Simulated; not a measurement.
Input and command of a calculation (plane waves; scalar-relativistic PAW potentials unless the input names others):

```yaml
crystal:
  lattice:
    - [2.02398, -2.02398, 0.0]
    - [2.02398, 0.0, -2.02398]
    - [9.78257, 7.75859, 6.7466]
  atoms:
    - { symbol: Al, position: [0.6527805556, 0.6111222222, 0.0833166667] }
    - { symbol: Al, position: [-0.152775, -0.6111, 0.91665] }
    - { symbol: Al, position: [0.2916694444, 0.1666777778, 0.2499833333] }
    - { symbol: Al, position: [0.5694472222, 0.2777888889, 0.5833166667] }
    - { symbol: Al, position: [-0.0694416667, -0.2777666667, 0.41665] }
    - { symbol: Al, position: [0.2083361111, -0.1666555556, 0.7499833333] }
basis:
  ecutwfc: 420
kpoints:
  mp_grid: { grid: [19, 19, 4] }
hamiltonian:
  xc: lda
scf:
  occupations: { method: gaussian, width: 0.15 }
  max_iter: many
output:
  forces: true
  eigenvalues: true
  stress: true
```

```bash
dft run input.yaml --threads 2 --pin off --max-ram 5120MiB --backend cpu --events-out ev --progress --plain --runs-dir out
```

Q: What will the program do with this input?

A: The program refuses it, because of a value of the wrong type (scf.max_iter: not typed → "many"). Without that key it is accepted.

Abridged log:
```
Error: YAML parse error: error: line 21 column 13: invalid u64
  --> <input>:21:13
   |
19 | scf:
20 |   occupations: { method: gaussian, width: 0.15 }
21 |   max_iter: many
   |             ^ invalid u64
22 | output:
23 |   forces: true
   |
```